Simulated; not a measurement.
Response of RbLaS₂ to small distortions

```
Rb La S
1.0
     2.14800    1.24015    7.64333
    -2.14800    1.24015    7.64333
     0.00000   -2.48030    7.64333
Rb La S
1 1 2
Direct
  0.00000 0.00000 0.00000
  0.50000 0.50000 0.50000
  0.23370 0.23370 0.23370
  0.76630 0.76630 0.76630
```

Atoms are numbered in the order listed.

The geometry is COD entry 4030785, unchecked; take it as a test cell.

Spin–orbit coupling is left out, though it moves levels of the heavy atoms by tenths of an eV or more.

All numbers below come from an electronic-structure code, DFT, LDA, all-electron PAW with datasets made for the crystal, scalar-relativistic.

Sampling and basis: a Γ-centred 7×7×7 k mesh, Fermi–Dirac smearing of 0.01 eV, cutoff 240 eV (chosen by the program for this cell), no spin polarisation.

The unchanged cell is at -2.85 GPa.

x, y and z are the Cartesian axes of the cell as listed; fractional coordinates follow a strain, and an engineering shear is twice the off-diagonal strain component.

With equal xy, yz and zx engineering shear strains of -2 %: energy change +4 meV/atom; stress change (xx, yy, zz, yz, xz, xy) 0.31, -0.10, 0.10, 0.61, 0.82, 0.77 GPa, compression positive; change of the force on S3 (0.109, 0.078, 0.011) eV/Å; gap on the k mesh 2.48 → 2.41 eV.

Q: With this change (equal xy, yz and zx engineering shear strains of -1 %), what becomes of the energy and stress and forces and gap?

A: Energy change under 1 meV/atom; stress change (xx, yy, zz, yz, xz, xy) 0.12, -0.07, 0.02, 0.30, 0.39, 0.38 GPa, compression positive; change of the force on S3 (0.052, 0.038, 0.003) eV/Å; gap on the k mesh 2.48 → 2.45 eV.

Q: With this change (equal xy, yz and zx engineering shear strains of +1 %), what becomes of the energy and stress and forces and gap?

A: Energy change under 1 meV/atom; stress change (xx, yy, zz, yz, xz, xy) -0.06, 0.11, 0.02, -0.29, -0.37, -0.36 GPa, compression positive; change of the force on S3 (-0.049, -0.035, 0.003) eV/Å; gap on the k mesh 2.48 → 2.45 eV.

With equal xy, yz and zx engineering shear strains of +2 %: energy change +4 meV/atom; stress change (xx, yy, zz, yz, xz, xy) -0.07, 0.27, 0.10, -0.56, -0.72, -0.70 GPa, compression positive; change of the force on S3 (-0.095, -0.068, 0.010) eV/Å; gap on the k mesh 2.48 → 2.43 eV.

Cost: 5 timed runs behind this (inputs of 4 atoms) needed 21 to 87 s of wall time each (median 85 s), on one thread of Arm Neoverse V2 or Intel Xeon 6975P-C (Granite Rapids). Launch command: `dft run input.yaml --threads 1 --pin off --max-ram 4096MiB --backend cpu --events-out ev --progress --plain --runs-dir out`. The hosts were shared, and the program was a development build.
